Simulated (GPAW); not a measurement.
# TiP (P6_3/mmc) in GPAW: single point with LDA

Aim: the single point of TiP with LDA.

All numbers are computed with GPAW 26.7.0; they aren't measurements. Logs are shortened: lines on timing, memory, paths and dates and some standing lists are left out, and cuts for length are marked. The log counts tension as positive stress, the text compression.

**1. Starting point**

It takes space group P6_3/mmc (No. 194, hexagonal). Conventional cell: a = 4.234 Å, b = 4.234 Å, c = 4.871 Å, α = 90.00°, β = 90.00°, γ = 120.00°. Ti (site symmetry -6m2) is surrounded by 5 P at 2.44 Å. Around P (site symmetry -6m2) lie 5 Ti at 2.44 Å.

The cell comes from a database or a generator and needn't be the stable form of this composition.

**2. Single point, LDA**

run.py

```python
from ase import Atoms
from ase.dft.bandgap import bandgap
from ase.io import write
from ase.units import GPa
from gpaw import GPAW, PW

atoms = Atoms(['Ti', 'Ti', 'P', 'P'],
              cell=[[4.2339101657, 0.0, 0.0],
                    [-2.1169550828, 3.6666737608, 0.0],
                    [0.0, 0.0, 4.870924]],
              scaled_positions=[[0.3333333333, 0.6666666667, 0.25],
                                [0.6666666667, 0.3333333333, 0.75],
                                [0.6666666667, 0.3333333333, 0.25],
                                [0.3333333333, 0.6666666667, 0.75]],
              pbc=True)

calc = GPAW(mode=PW(450),
            xc='LDA',
            kpts={'size': (6, 6, 5), 'gamma': True},
            occupations={'name': 'fermi-dirac', 'width': 0.05},
            nbands=33,
            maxiter=120,
            txt='gpaw.txt')
atoms.calc = calc
energy = atoms.get_potential_energy()
forces = atoms.get_forces()
stress = atoms.get_stress()
calc.write('gs.gpw')
write('result.traj', atoms)
print(f'Energy: {energy:.6f} eV')
print('Forces (eV/A):')
print(forces.round(4))
print('Stress (GPa):', (stress / GPa).round(3))
print('Fermi level:', round(calc.get_fermi_level(), 4), 'eV')
print(f'Gap: {bandgap(calc)[0]:.4f} eV, direct: {bandgap(calc, direct=True)[0]:.4f} eV')
```

Potentials or basis: the program's PAW data sets (release 1.2.1) made for this functional, pw.

Command:

```sh
$ OMP_NUM_THREADS=1 python run.py
```

gpaw.txt:

```text
__  _  _
 | _ |_)|_||  |
 |__||  | ||/\| - 26.7.0

Input parameters:
  mode=PW(ecut=450.00000000000006),
  kpts=MonkhorstPack(size=(6, 6, 5), gamma=True),
  maxiter=120,
  nbands=33,
  occupations=Occupations(name='fermi-dirac', width=0.05),
  xc=XC(name='LDA')

Diagonalizing LCAO Hamiltonian
Converting LCAO to pw mode

        P   Ti

        Ti  P

Atoms  # Å, Bohr magnetons
|   | symbol |         x |        y |        z |    initial magnetic moments |
|---|--------|-----------|----------|----------|-----------------------------|
| 0 |     Ti | -0.000000 | 2.444449 | 1.217731 | ( 0.0000,  0.0000,  0.0000) |
| 1 |     Ti |  2.116955 | 1.222225 | 3.653193 | ( 0.0000,  0.0000,  0.0000) |
| 2 |      P |  2.116955 | 1.222225 | 1.217731 | ( 0.0000,  0.0000,  0.0000) |
| 3 |      P | -0.000000 | 2.444449 | 3.653193 | ( 0.0000,  0.0000,  0.0000) |

Unit cell  # Å
| periodic |         x |        y |        z |  lengths |     angles |
|----------|-----------|----------|----------|----------|------------|
|      yes |  4.233910 | 0.000000 | 0.000000 | 4.233910 |  90.000000 |
|      yes | -2.116955 | 3.666674 | 0.000000 | 4.233910 |  90.000000 |
|      yes |  0.000000 | 0.000000 | 4.870924 | 4.870924 | 120.000000 |

Number of symmetries: 12
Symmetry operations  # r_c * U_cc + t_c -> r_c
|    | kind |            matrix            |
|----|------|------------------------------|
|  0 |  σ   |  1, 1, 0,  0,-1, 0,  0, 0, 1 |
|  1 |  S6  |  1, 1, 0, -1, 0, 0,  0, 0,-1 |
|  2 |  E   |  1, 0, 0,  0, 1, 0,  0, 0, 1 |
|  3 |  C2  |  1, 0, 0, -1,-1, 0,  0, 0,-1 |
|  4 |  C2  |  0, 1, 0,  1, 0, 0,  0, 0,-1 |
|  5 |  C3  |  0, 1, 0, -1,-1, 0,  0, 0, 1 |
|  6 |  S6  |  0,-1, 0,  1, 1, 0,  0, 0,-1 |
|  7 |  σ   |  0,-1, 0, -1, 0, 0,  0, 0, 1 |
|  8 |  σ   | -1, 0, 0,  1, 1, 0,  0, 0, 1 |
|  9 |  i   | -1, 0, 0,  0,-1, 0,  0, 0,-1 |
| 10 |  C3  | -1,-1, 0,  1, 0, 0,  0, 0, 1 |
| 11 |  C2  | -1,-1, 0,  0, 1, 0,  0, 0,-1 |

BZ-sampling:
  Number of BZ points: 180
  Number of IBZ points: 27

  Monkhorst-Pack size: [6, 6, 5]
  Monkhorst-Pack shift: [0.08333333333333333, 0.08333333333333333, 0.0]

K-points  # in reciprocal-cell coordinates
|     |                                coordinates |     weight |
|-----|--------------------------------------------|------------|
|   0 | (  0.00000000,   0.00000000,   0.00000000) | 0.00555556 |
|   1 | (  0.00000000,   0.00000000,   0.20000000) | 0.01111111 |
|   2 | (  0.00000000,   0.00000000,   0.40000000) | 0.01111111 |
|   3 | (  0.16666667,   0.00000000,  -0.40000000) | 0.03333333 |
|   4 | (  0.16666667,   0.00000000,  -0.20000000) | 0.03333333 |
|   5 | (  0.16666667,   0.00000000,   0.00000000) | 0.03333333 |
|   6 | (  0.16666667,   0.00000000,   0.20000000) | 0.03333333 |
|   7 | (  0.16666667,   0.00000000,   0.40000000) | 0.03333333 |
|   8 | (  0.33333333,  -0.16666667,   0.00000000) | 0.03333333 |
|   9 | (  0.33333333,  -0.16666667,   0.20000000) | 0.06666667 |
| ... |                                            |            |
|  26 | (  0.50000000,   0.50000000,   0.40000000) | 0.03333333 |

Plane wave coefficients: 1661
Cutoff: 450.00000000000006 eV

Spin-components: 1 (collinear spins)
Bands:           33
Projectors:      22
Spin-degeneracy: 2
Datatype:        complex128

Parallelization:
  kpt:    1
  domain: 1
  band:   1

Density:
  Valence electrons: 34.0
  Components: 1
  Grid points: [21 21 24]
  Charge: 0.0  # |e|

Potential:
  Grid points: [21 21 24]

species:
  Ti:
    name:    Titanium
    Z:       22.0
    valence: 12
    core:    10
    charge:  0.0  # [|e|]
    compensation charges:
      type: gauss
      rc: 0.38  # [Å]
      lmax: 2
    cutoffs:
      filter: 2.23  # [Å]
      core: 1.02  # [Å]
    projectors
    | kind |    occ | energy [eV] | rcut [Å] |
    |------|--------|-------------|----------|
    |   3s |  2.000 |     -62.257 |    1.270 |
    |   4s |  2.000 |      -4.593 |    1.270 |
    |   3p |  6.000 |     -38.791 |    1.058 |
    |   4p |  0.000 |      -1.536 |    1.058 |
    |   3d |  2.000 |      -4.463 |    1.058 |
    |    d |        |      22.748 |    1.058 |

    Using partial waves for Ti as LCAO basis

  P:
    name:    Phosphorus
    Z:       15.0
    valence: 5
    core:    10
    charge:  0.0  # [|e|]
    compensation charges:
      type: gauss
      rc: 0.30  # [Å]
      lmax: 2
    cutoffs:
      filter: 1.69  # [Å]
      core: 1.81  # [Å]
    projectors
    | kind |    occ | energy [eV] | rcut [Å] |
    |------|--------|-------------|----------|
    |   3s |  2.000 |     -14.015 |    0.953 |
    |   3p |  3.000 |      -5.596 |    0.953 |
    |    s |        |      13.197 |    0.953 |
    |    p |        |      21.615 |    0.953 |
    |    d |        |       0.000 |    0.953 |

    Using partial waves for P as LCAO basis

Reference energy: -64893.109734  # eV

eigensolver:
  PPCG
  Converge bands: occupied
  niter=2

density mixing:
  MSR1-Mixer
  Pratt-step length: 0.05
  Maximum mixing coefficient: 0.75
  Old densities: 10
  SVD Regularization: 0.005
  Good broyden scale: 1.0
  Trust region scale: 1.0
  Backstep threshold: 4.0
  History deletion threshold: 6.0
  Fourier metric: weight=20.0, sigma=0.015

occupation numbers:
  Fermi-Dirac:
    width: 0.0500  # eV

poisson solver:
  ecut: 3600.0000000000005  # eV

xc functional:
  name: None

convergence criteria:
- Maximum [total energy] change in last 3 cyles: 0.0005 eV / valence electron
- Maximum integral of absolute [dens]ity change: 0.0001 electrons / valence electron
- Maximum integral of absolute [eigenst]ate change: 4e-08 eV^2 / valence electron
maximum number of iterations: 120

SCF iterations
|iter     | |      energy | eigst |  dens |
|---------|-|-------------|-------|-------|
|iter:   1| |  -31.508994 | +0.29 |       |
|iter:   2| |  -31.274701 | -2.08 | -1.06 |
|iter:   3| |  -30.662135 | -1.56 | -1.12 |
|iter:   4| |  -30.639712 | -2.59 | -1.55 |
|iter:   5| |  -30.627711 | -3.04 | -1.82 |
|iter:   6| |  -30.627987c| -4.24 | -2.42 |
|iter:   7| |  -30.627985c| -5.50 | -3.16 |
|iter:   8| |  -30.627993c| -6.31 | -3.73 |
|iter:   9| |  -30.627993c| -8.09c| -4.69c|

Converged in 9 steps
Energy contributions relative to reference atoms: (reference = -64893.109734)

Energy contributions:
  Kinetic:          26.888779
  Coulomb:         -26.625210
  Zero:             -0.163373
  External:          0.000000
  Xc:              -30.714971
  Entropy:          -0.026436
  Spinorbit:         0.000000
  ----------------------------
  Free energy:     -30.641211
  Extrapolated:    -30.627993

dipole moment: (0.000002, 0.000003, 0.000004)  # |e|*Ang

Fermi level: 6.644
Eigenvalues  # (at kpt = [0.000, 0.000, 0.000])
| band index |      eig [eV] | occ [0-2] |
|------------|---------------|-----------|
|          0 |       -49.930 |     2.000 |
|        ... |               |           |
|          9 |        -3.116 |     2.000 |
|         10 |         2.665 |     2.000 |
|         11 |         3.324 |     2.000 |
|         12 |         3.324 |     2.000 |
|         13 |         3.917 |     2.000 |
|         14 |         3.917 |     2.000 |
[... 8 lines left out ...]
|         23 |         9.999 |     0.000 |
|         24 |        10.844 |     0.000 |
|        ... |               |           |
|         32 |        17.014 |     0.000 |

No gap
No difference between direct/indirect transitions

Forces  # eV/Ang
|        x |        y |        z |
|----------|----------|----------|
|  0.00000 |  0.00000 | -0.00000 |  # Ti   0
| -0.00000 | -0.00000 |  0.00000 |  # Ti   1
| -0.00000 |  0.00000 | -0.00000 |  # P    2
| -0.00000 |  0.00000 |  0.00000 |  # P    3

Stress tensor  # eV/Ang^3
|         x |         y |        z |
|-----------|-----------|----------|
|  0.036805 | -0.000000 | 0.000000 |
| -0.000000 |  0.036805 | 0.000000 |
|  0.000000 |  0.000000 | 0.041911 |

# Writing to gs.gpw (mode='')
```

Wall time 32 s (1 thread of Arm Neoverse V1, shared host); peak memory 0.17 GiB.

What came out:

| Quantity | Value |
| --- | --- |
| Free energy | -30.6412 eV |
| Pressure | -6.2 GPa |
| Band gap on the k mesh | none (metal or under the smearing width) |

Stress tensor (GPa, compression positive):
```
-5.90  0.00  0.00
 0.00 -5.90  0.00
 0.00  0.00 -6.71
```

Levels at points of the mesh, in eV from the Fermi level:
```csv
k point,band 15,band 16,band 17,band 18,band 19,band 20
"(0.00, 0.00, 0.00)",-2.73,-0.50,-0.50,0.03,0.71,1.36
"(0.50, 0.50, 0.00)",-2.59,-1.07,-1.01,-0.14,0.80,0.96
```

Caveat: the cutoff is short for stress and forces, so pressures can be off by a GPa or more.
